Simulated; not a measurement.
Wanted: the native input for a run.

| Quantity | Value |
| --- | --- |
| Task | single point |
| Functional | PBEsol |
| Potentials or basis | all-electron LAPW, scalar-relativistic |
| Cutoff | 241 eV (chosen from the basis error) |
| Basis error allowed | 0.001 eV/atom |
| k mesh | 9 × 9 × 9 |
| Occupations | fermi-dirac, width 0.05 eV |
| Spin | no spin polarisation |

Ti3Nb:

```
CELL_PARAMETERS angstrom
-1.97757 1.97757 4.49151
1.97757 -1.97757 4.49151
1.97757 1.97757 -4.49151
ATOMIC_POSITIONS crystal
Nb 0.00233 0.99366 0.99193
Ti 0.50675 0.49713 0.00225
Ti 0.25740 0.74508 0.50036
Ti 0.74193 0.24022 0.48388
```

The cell comes from a database or a generator and needn't be the stable form of this composition.

The cell isn't the ideal one: atoms moved at random, drawn with an rms of 0.05 Å.

One way to write it, as run:

input.yaml

```yaml
crystal:
  lattice:
    - [-1.977571, 1.977571, 4.491512]
    - [1.977571, -1.977571, 4.491512]
    - [1.977571, 1.977571, -4.491512]
  atoms:
    - { symbol: Nb, position: [0.002334, -0.006344, -0.008069] }
    - { symbol: Ti, position: [0.506752, 0.497129, 0.002249] }
    - { symbol: Ti, position: [0.257397, 0.74508, 0.500363] }
    - { symbol: Ti, position: [0.741932, 0.240224, 0.483877] }
kpoints:
  mp_grid: { grid: [9, 9, 9] }
scf:
  occupations: { method: fermi_dirac, width: 0.05 }
hamiltonian:
  xc: pbesol
  pseudopotentials: { kind: all_electron, lapw: { basis_error: 0.001 } }
output:
  forces: true
  stress: true
  eigenvalues: true
  populations: true
```

Potentials or basis: all-electron LAPW, scalar-relativistic.

The run is started by

```sh
$ dft run input.yaml --threads 2 --pin off --max-ram 8192MiB --backend cpu --events-out ev --progress --plain --runs-dir out
```

It gave:

```
Pressure               : -5.0 GPa
Largest force          : 0.306 eV/Å
Band gap on the k mesh : none (metal or under the smearing width)
Loewdin charges        : Nb -0.49; Ti +0.31, +0.28 e
```

Caveat: the atomic charges don't sum to the cell's charge.

Wall time 4.8 min on 2 threads of Arm Neoverse V1, on a shared host, peak memory 1.7 GiB.
